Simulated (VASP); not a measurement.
Here is a VASP 6.6.1 calculation.

The input INCAR:

```
SYSTEM = SiO2
PREC     = Accurate       ! precision mode
ENCUT    = 600            ! plane-wave cutoff, eV
EDIFF    = 1E-6           ! SCF threshold, eV
ISMEAR   = 0              ! smearing method
SIGMA    = 0.03           ! smearing width, eV
LREAL    = .False.        ! projectors in reciprocal space
LASPH    = .True.         ! aspherical terms in the spheres
NELM     = 80             ! most SCF steps
ALGO     = Normal         ! electronic algorithm
ISIF     = 3              ! what is computed and relaxed
LWAVE    = .False.        ! write WAVECAR
LCHARG   = .False.        ! write CHGCAR
GGA      = PS             ! functional
IBRION   = 2              ! ionic algorithm
NSW      = 90             ! ionic steps
EDIFFG   = -0.01          ! ionic threshold
KPAR     = 4
```

KPOINTS

```
Automatic mesh
0
Gamma
  6 6 5
  0 0 0
```

File POSCAR:

```
SiO2
1.0
    4.9158000000      0.0000000000      0.0000000000
   -2.4579000000      4.2572076799      0.0000000000
    0.0000000000      0.0000000000      5.4091000000
Si O
3 6
Direct
    0.5303000000      0.0000000000      0.3333333333
    0.0000000000      0.5303000000      0.6666666667
    0.4697000000      0.4697000000      0.0000000000
    0.1462000000      0.4142000000      0.8810000000
    0.5858000000      0.7320000000      0.2143333333
    0.2680000000      0.8538000000      0.5476666667
    0.4142000000      0.1462000000      0.1190000000
    0.7320000000      0.5858000000      0.7856666667
    0.8538000000      0.2680000000      0.4523333333
```

Potentials or basis: VASP PAW PBE potentials, release 64 (Si, O).

Command:

```console
$ cat potpaw_PBE.64/Si/POTCAR potpaw_PBE.64/O/POTCAR > POTCAR
$ mpirun -np 4 vasp_std > vasp.out
```

Problem. Estimate the space group after relaxing (to 0.05 Å).

Solution. P3_121 (No. 152).

Problem. Estimate the band gap on the k mesh.

Solution. 5.71 eV, indirect (least direct gap 6.02 eV).

Forces in eV/Å, atoms in the order of the input:
```
Si  -0.008  0.000  0.000
Si   0.004 -0.007  0.000
Si   0.004  0.007  0.000
O   -0.006 -0.004 -0.004
O    0.006 -0.003 -0.004
O   -0.001  0.007 -0.004
O   -0.001 -0.007  0.004
O   -0.006  0.004  0.004
O    0.006  0.003  0.004
```

Caveat: the PAW data sets were made with another functional, which shifts forces and pressure a little; an odd mesh through Γ misses points on the zone boundary, where band edges often lie.

The PBEsol cell relaxation behind this (9 atoms in its input) took 59 s of wall time on 4 MPI ranks of Intel Xeon 6975P-C (Granite Rapids). The host was shared with other jobs, which can slow a run.
